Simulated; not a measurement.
# K$_{2}$PtBr$_{6}$: checking an input

K$_{2}$PtBr$_{6}$ is taken as an experimental structure (space group Fm-3m), 9 atoms in the cell. Source: COD entry 5910135, which need not be the ambient phase.

The calculation used DFT, PBE, PAW, plane waves, scalar-relativistic.

```yaml
crystal:
  lattice:
    - [0.0, 5.175, 5.175]
    - [5.175, 0.0, 5.175]
    - [5.175, 5.175, 0.0]
  atoms:
    - { symbol: Pt, position: [0.0, 0.0, 0.0] }
    - { symbol: K, position: [0.25, 0.25, 0.25] }
    - { symbol: K, position: [0.75, 0.75, 0.75] }
    - { symbol: Br, position: [0.76, 0.24, 0.24] }
    - { symbol: Br, position: [0.24, 0.76, 0.24] }
    - { symbol: Br, position: [0.24, 0.76, 0.76] }
    - { symbol: Br, position: [0.76, 0.24, 0.76] }
    - { symbol: Br, position: [0.24, 0.24, 0.76] }
    - { symbol: Br, position: [0.76, 0.76, 0.24] }
hamiltonian:
  xc: pbe
  pseudopotentials: { kind: paw }
basis:
  ecutwfc: 420
kpoints:
  mp_grid: { grid: [4, 4, 4] }
scf:
  occupations: { method: gaussian, width: 0.1 }
  lower_state_search: "off"
  algorithm: density_mixing
  max_iter: 70
  mixing: { algorithm: anderson, ndim: 8, beta: 3.0 }
output:
  forces: true
  stress: true
```

Gaps of semilocal functionals run low against measured ones.

Launched as:
```sh
dft run input.yaml --threads 2 --pin off --max-ram 5120MiB --backend cpu --events-out ev --progress --plain --runs-dir out
```

Machine: 2 threads of Arm Neoverse V1, on a shared host.

Q: Does the program run this input?

A: No, it refuses it: invalid value for `scf.mixing.beta`: must be finite and in (0, 1]; got 3

Q: What has to change?

A: The setting at fault is “Anderson, β 3.0, history 8”: with the default settings (MSR1 mixing, preconditioner Resta) the same cell converges in 7 iterations, with a gap of 1.07 eV on the k-mesh. Changes that cure it: β lowered to 0.75 (7 iterations).
